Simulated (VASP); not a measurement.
# MoSe2 in VASP: further runs, part 2 of 2

VASP 6.6.1. The steps go on from the part before.

**4. Single point, PBEsol**

Input file INCAR:

```
SYSTEM = MoSe2
ALGO = Normal
EDIFF = 1E-6
ENCUT = 520
GGA = PS
ISIF = 2
ISMEAR = 0
LASPH = .TRUE.
LCHARG = .FALSE.
LREAL = .FALSE.
LWAVE = .FALSE.
NELM = 100
PREC = Accurate
SIGMA = 0.5
```

Input file KPOINTS:

```
k-points
0
G
  9 9 1
  0 0 0
```

Input file POSCAR:

```
MoSe2
1.0
    3.2708300000      0.0000000000      0.0000000000
   -1.6354100000      2.8326200000      0.0000000000
    0.0000000000      0.0000000000     34.9136300000
Mo Se
4 8
Direct
    0.6666700000      0.3333300000      0.9056000000
    0.6666700000      0.3333300000      0.2820400000
    0.3333300000      0.6666700000      0.7179600000
    0.3333300000      0.6666700000      0.0944000000
    0.3333300000      0.6666700000      0.9533300000
    0.3333300000      0.6666700000      0.3297000000
    0.6666700000      0.3333300000      0.7657000000
    0.6666700000      0.3333300000      0.1421300000
    0.3333300000      0.6666700000      0.8578700000
    0.3333300000      0.6666700000      0.2343000000
    0.6666700000      0.3333300000      0.6703000000
    0.6666700000      0.3333300000      0.0466700000
```

Potentials or basis: VASP PAW PBE potentials, release 64 (Mo_sv, Se).

Run with:

```sh
cat potpaw_PBE.64/Mo_sv/POTCAR potpaw_PBE.64/Se/POTCAR > POTCAR
mpirun -np 1 vasp_std > vasp.out
```

OUTCAR:

```text
SYSTEM = MoSe2
   EDIFF = 1E-6
   ENCUT = 520
   GGA = PS
   ISIF = 2
   ISMEAR = 0
   LASPH = .TRUE.
   LREAL = .FALSE.
   NELM = 100
   PREC = Accurate

 ion  position               nearest neighbor table
   1  0.667  0.333  0.906-   5 2.52   9 2.52   5 2.52   9 2.52   5 2.52   9 2.52
   2  0.667  0.333  0.282-   6 2.52   6 2.52   6 2.52  10 2.52  10 2.52  10 2.52
   3  0.333  0.667  0.718-  11 2.52  11 2.52  11 2.52   7 2.52   7 2.52   7 2.52
   4  0.333  0.667  0.094-   8 2.52  12 2.52   8 2.52  12 2.52   8 2.52  12 2.52
   5  0.333  0.667  0.953-   1 2.52   1 2.52   1 2.52
   6  0.333  0.667  0.330-   2 2.52   2 2.52   2 2.52
   7  0.667  0.333  0.766-   3 2.52   3 2.52   3 2.52
   8  0.667  0.333  0.142-   4 2.52   4 2.52   4 2.52
   9  0.333  0.667  0.858-   1 2.52   1 2.52   1 2.52
  10  0.333  0.667  0.234-   2 2.52   2 2.52   2 2.52
  11  0.667  0.333  0.670-   3 2.52   3 2.52   3 2.52
  12  0.667  0.333  0.047-   4 2.52   4 2.52   4 2.52

  LATTYP: Found a hexagonal cell.
 ALAT       =     3.2708300000
 C/A-ratio  =    10.6742417062

  Lattice vectors:

[... 204 lines left out ...]

 k-point     1 :       0.0000    0.0000    0.0000
  band No.  band energies     occupation
      1     -57.5986      2.00000
      2     -57.5986      2.00000
      3     -57.5962      2.00000
      4     -57.5962      2.00000
      5     -31.8108      2.00000
      6     -31.8108      2.00000
[... 1549 lines left out ...]
     61       5.8714      0.00000
     62       5.9885      0.00000

 [... further k-points ...]
[... 5 lines left out ...]
  --------------------------------------------------------------------------------------
  -------------------------------------------------------------------------------------
  Total        0.0587753      0.0597333      0.0345296      0.0008299     -0.0000082      0.0000142
  in kB        0.2911146      0.2958599      0.1710257      0.0041104     -0.0000404      0.0000703
  external PRESSURE =       0.2526667 kB  Pullay stress =       0.0000000 kB

 VOLUME and BASIS-vectors are now :
 -----------------------------------------------------------------------------
  energy-cutoff  :      520.00
  volume of cell :      323.48
      direct lattice vectors                 reciprocal lattice vectors
     3.270830000  0.000000000  0.000000000     0.305732796  0.176514489  0.000000000
    -1.635410000  2.832620000  0.000000000     0.000000000  0.353030057  0.000000000
     0.000000000  0.000000000 34.913630000     0.000000000  0.000000000  0.028642109

 POSITION                                       TOTAL-FORCE (eV/Angst)
 -----------------------------------------------------------------------------------
      1.63543      0.94420     31.61778        -0.000578      0.000334      0.002018
      1.63543      0.94420      9.84704        -0.000581      0.000336     -0.001793
     -0.00001      1.88842     25.06659         0.000581     -0.000336      0.001793
     -0.00001      1.88842      3.29585         0.000578     -0.000334     -0.002018
     -0.00001      1.88842     33.28421         0.000289     -0.000167      0.013158
     -0.00001      1.88842     11.51102         0.000293     -0.000169      0.009188
      1.63543      0.94420     26.73337        -0.000288      0.000167      0.007024
      1.63543      0.94420      4.96227        -0.000288      0.000166      0.006496
     -0.00001      1.88842     29.95136         0.000288     -0.000166     -0.006496
     -0.00001      1.88842      8.18026         0.000288     -0.000167     -0.007024
      1.63543      0.94420     23.40261        -0.000293      0.000169     -0.009188
      1.63543      0.94420      1.62942        -0.000289      0.000167     -0.013158
 -----------------------------------------------------------------------------------
    total drift:                                0.000000      0.000000      0.000000

  FREE ENERGIE OF THE ION-ELECTRON SYSTEM (eV)
  ---------------------------------------------------
  free  energy   TOTEN  =       -86.4933869248 eV

  energy  without entropy=      -86.4534053567  energy(sigma->0) =      -86.47339614
```

OSZICAR:

```text
N       E                     dE             d eps       ncg     rms          rms(c)
DAV:   1     0.925707572725E+03    0.92571E+03   -0.56313E+04  3692   0.151E+03
DAV:   2    -0.221051052165E+02   -0.94781E+03   -0.92371E+03  3770   0.369E+02
DAV:   3    -0.879471024558E+02   -0.65842E+02   -0.64490E+02  3844   0.823E+01
[... 16 lines left out ...]
DAV:  20    -0.864933697791E+02   -0.34373E-04   -0.99196E-07  2402   0.322E-03    0.114E-03
DAV:  21    -0.864933833812E+02   -0.13602E-04   -0.38531E-07  2322   0.153E-03    0.791E-04
DAV:  22    -0.864933856491E+02   -0.22679E-05   -0.64831E-08  2160   0.820E-04    0.436E-04
DAV:  23    -0.864933867346E+02   -0.10854E-05   -0.53735E-08  2146   0.497E-04    0.148E-04
DAV:  24    -0.864933869248E+02   -0.19023E-06   -0.16665E-08  2104   0.269E-04
   1 F= -.86493387E+02 E0= -.86473396E+02  d E =-.399816E-01
```

Wall time 7.1 min (1 thread of Intel Xeon 6975P-C (Granite Rapids), shared host); peak memory 0.62 GiB.

What came out:

| Property | Result |
| --- | --- |
| Free energy | -86.4934 eV |
| Largest force | 0.013 eV/Å |
| Band gap on the k mesh | 1.10 eV, indirect (least direct gap 1.51 eV) |

Forces in eV/Å, atoms in the order of the input:
```
Mo  -0.001  0.000  0.002
Mo  -0.001  0.000 -0.002
Mo   0.001  0.000  0.002
Mo   0.001  0.000 -0.002
Se   0.000  0.000  0.013
Se   0.000  0.000  0.009
Se   0.000  0.000  0.007
Se   0.000  0.000  0.006
Se   0.000  0.000 -0.006
Se   0.000  0.000 -0.007
Se   0.000  0.000 -0.009
Se   0.000  0.000 -0.013
```

Caveat: the PAW data sets were made with another functional, which shifts forces and pressure a little.

**5. Single point, PBEsol**

INCAR: that of step 4 with these lines changed.

```diff
@@ -3,3 +3,3 @@
 EDIFF = 1E-6
-ENCUT = 520
+ENCUT = 900
 GGA = PS
@@ -13,2 +13,2 @@
 PREC = Accurate
-SIGMA = 0.5
+SIGMA = 0.02
```

KPOINTS is that of step 4.

POSCAR is that of step 4.

Run with:

```sh
cat potpaw_PBE.64/Mo_sv/POTCAR potpaw_PBE.64/Se/POTCAR > POTCAR
mpirun -np 1 vasp_std > vasp.out
```

Wall time 22 min (1 thread of Intel Xeon 6975P-C (Granite Rapids), shared host); peak memory 1.2 GiB.

Results (log left out):

```yaml
Free_energy: -86.4898 eV
Largest_force: 0.005 eV/Å
Band_gap_on_the_k_mesh: 1.10 eV, indirect (least direct gap 1.51 eV)
```

Forces in eV/Å, atoms in the order of the input:
```
Mo  -0.001  0.000  0.004
Mo  -0.001  0.000  0.000
Mo   0.001  0.000  0.000
Mo   0.001  0.000 -0.004
Se   0.000  0.000  0.005
Se   0.000  0.000  0.004
Se   0.000  0.000  0.001
Se   0.000  0.000  0.000
Se   0.000  0.000  0.000
Se   0.000  0.000 -0.001
Se   0.000  0.000 -0.004
Se   0.000  0.000 -0.005
```

Levels at points of the mesh, in eV from the valence-band top:
```tsv
k point	band 48	band 49	band 50	band 51	band 52	band 53	band 54	band 55	band 56	band 57
(0.00, 0.00, 0.00)	-1.31	-0.88	-0.41	-0.13	0.00	2.69	2.69	2.70	2.70	2.72
```

Caveat: the PAW data sets were made with another functional, which shifts forces and pressure a little.

**6. Summary**

```csv
k mesh,cutoff (eV),smearing,gap on the mesh (eV),largest force (eV/Å)
9 × 9 × 1,700,gaussian 0.02 eV,1.10,0.01
12 × 12 × 1,520,gaussian 0.02 eV,1.03,0.01
9 × 9 × 1,520,gaussian 0.5 eV,1.10,0.01
9 × 9 × 1,900,gaussian 0.02 eV,1.10,0.01
```

Alike in all rows: task single point; level PBEsol; potentials or basis VASP PAW PBE potentials, release 64 (Mo_sv, Se); no spin polarisation; cell as given.

On the cell as given the gap runs from 1.03 eV (PBEsol) to 1.10 eV (PBEsol); the meshes differ, which moves gaps too.

Caveats: the PAW data sets were made with another functional, which shifts forces and pressure a little.

Absolute energies hang on the potentials; compare differences alone.
